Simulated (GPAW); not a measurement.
Wanted: an ASE script for a GPAW 26.7.0 run.

| Item | Value |
| --- | --- |
| Task | relaxation of cell and atoms |
| Functional | PBEsol |
| Potentials or basis | PAW data sets generated in the run's folder for this functional |
| Cutoff | 600 eV |
| Basis | pw |
| k mesh | 6 × 6 × 6 |
| Occupations | fermi-dirac, width 0.05 eV |
| Spin | collinear spin, ferromagnetic start |
| Starting moments | [1.0, 1.0, 1.0, 4.0] μB |
| Target pressure | 30 GPa |
| Maxiter | 150 |
| Optimizer | BFGS |
| Fmax | 0.02 eV/Å |
| Max steps | 60 |
| Target pressure | 30 GPa |
| Convergence | density=1e-05 forces=0.0001 |

MnNi3:

```
CELL_PARAMETERS angstrom
3.59300 0.00000 0.00000
0.00000 3.59300 0.00000
0.00000 0.00000 3.59300
ATOMIC_POSITIONS crystal
Ni 0.50000 0.50000 0.00000
Ni 0.50000 0.00000 0.50000
Ni 0.00000 0.50000 0.50000
Mn 0.00000 0.00000 0.00000
```

The input as run:

run.py

```python
from ase import Atoms
from ase.filters import FrechetCellFilter
from ase.io import write
from ase.optimize import BFGS
from ase.units import GPa
from gpaw import GPAW, PW, setup_paths

setup_paths.insert(0, '.')

atoms = Atoms(['Ni', 'Ni', 'Ni', 'Mn'],
              cell=[[3.593, 0.0, 0.0],
                    [0.0, 3.593, 0.0],
                    [0.0, 0.0, 3.593]],
              scaled_positions=[[0.5, 0.5, 0.0],
                                [0.5, 0.0, 0.5],
                                [0.0, 0.5, 0.5],
                                [0.0, 0.0, 0.0]],
              pbc=True)
atoms.set_initial_magnetic_moments([1.0, 1.0, 1.0, 4.0])

calc = GPAW(mode=PW(600),
            xc='PBEsol',
            kpts={'size': (6, 6, 6), 'gamma': True},
            occupations={'name': 'fermi-dirac', 'width': 0.05},
            nbands=54,
            convergence={'density': 1e-05, 'forces': 0.0001},
            maxiter=150,
            txt='gpaw.txt')
atoms.calc = calc
opt = BFGS(FrechetCellFilter(atoms, scalar_pressure=30 * GPa), trajectory='relax.traj', logfile='-')
done = opt.run(fmax=0.02, steps=60)
calc.write('gs.gpw')
write('result.traj', atoms)
print('Converged:', done)
print('Cell:', atoms.cell.cellpar().round(4))
print('Volume:', round(atoms.get_volume(), 4))
print(atoms.get_scaled_positions().round(5))
```

Potentials or basis: PAW data sets generated in the run's folder for this functional, pw.

Command:

```bash
$ gpaw-setup -f PBEsol Mn Ni
$ OMP_NUM_THREADS=1 python run.py
```

It gave:

```
Relaxed volume                                         : 9.74 Å³/atom
Relaxed cell                                           : a = 3.390 Å, b = 3.390 Å, c = 3.390 Å, α = 90.00°, β = 90.00°, γ = 90.00°
Space group after relaxing (to 0.05 Å)                 : Pm-3m (No. 221)
Energy change on relaxing (the enthalpy is what falls) : +70.4 meV/atom
Ionic steps                                            : 5
Pressure after relaxing                                : 30.0 GPa
Band gap on the k mesh                                 : none (metal or under the smearing width)
Net moment                                             : 3.79 μB per cell
Site moments                                           : Ni +0.38; Mn +2.63 μB
```

Caveat: each step starts from the last one's moments, so a moment once lost doesn't come back; the stock nickel data set gives pressures a few GPa off other programs; the real-space grid changes only in steps as the cell moves; the volume moved by over 15 % at a fixed basis, so the end points are rough.

It took 5.2 min on 1 thread of Arm Neoverse V2 (shared host), peak memory 0.43 GiB.
